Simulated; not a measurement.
Runs of the program on Mn2B. It takes space group I4/mcm (No. 140, tetragonal). The conventional cell has a = 5.148 Å, b = 5.148 Å, c = 4.208 Å, α = 90.00°, β = 90.00°, γ = 90.00°. Mn (site symmetry m2m) has 4 B at 2.20 Å and 3 Mn at 2.37 to 2.46 Å as nearest neighbours. Around B (site symmetry 422) lie 2 B at 2.10 Å and 8 Mn at 2.20 Å.

```csv
spin,fixed moment (μB),pressure (GPa),moment (μB),largest force (eV/Å)
"collinear, ferromagnetic start",20.0,113.7,20.00,0.80
"collinear, ferromagnetic start",12.0,22.5,12.00,0.38
"collinear, ferromagnetic start",8.0,(a),8.00,(b)
"collinear, ferromagnetic start",4.0,(c),4.00,0.13
"collinear, ferromagnetic start",24.0,173.0,24.00,0.06
"collinear, ferromagnetic start",32.0,314.1,32.00,1.30
"collinear, program default start",0.0,-25.1,0.00,0.25
"collinear, ferromagnetic start",16.0,60.9,16.00,0.95
```

Alike in all rows: task single point; level PBEsol; potentials or basis built-in PAW; cell as given; k mesh 7 × 7 × 7; cutoff (eV) 420; smearing fermi-dirac 0.05 eV.

**Question.** Fill in the values left out.

**Answer.** (a) -4.3; (b) 0.21; (c) -19.2.

Caveats: the total moment is fixed, so each spin has its own Fermi level; the PAW data sets come from PBE, with cores solved anew for the run's functional, which leaves a small shift of forces and pressure; the thresholds are loose for stress; the pressure on the cell as given is tens of GPa (some runs); forces of over 1 eV/Å show positions far from the minimum, so gaps and moduli don't describe the material at rest (some runs).

Time and hardware: 8 timed runs behind this (PBEsol single point; inputs of 6 atoms) needed 4.4 to 15 s of wall time each (median 9.4 s), on 2 threads of Intel Xeon Platinum 8488C (Sapphire Rapids). Launch command: `dft run input.yaml --threads 2 --pin off --max-ram 5632MiB --backend cpu --events-out ev --progress --plain --runs-dir out`. The hosts were shared, and the program was a development build.
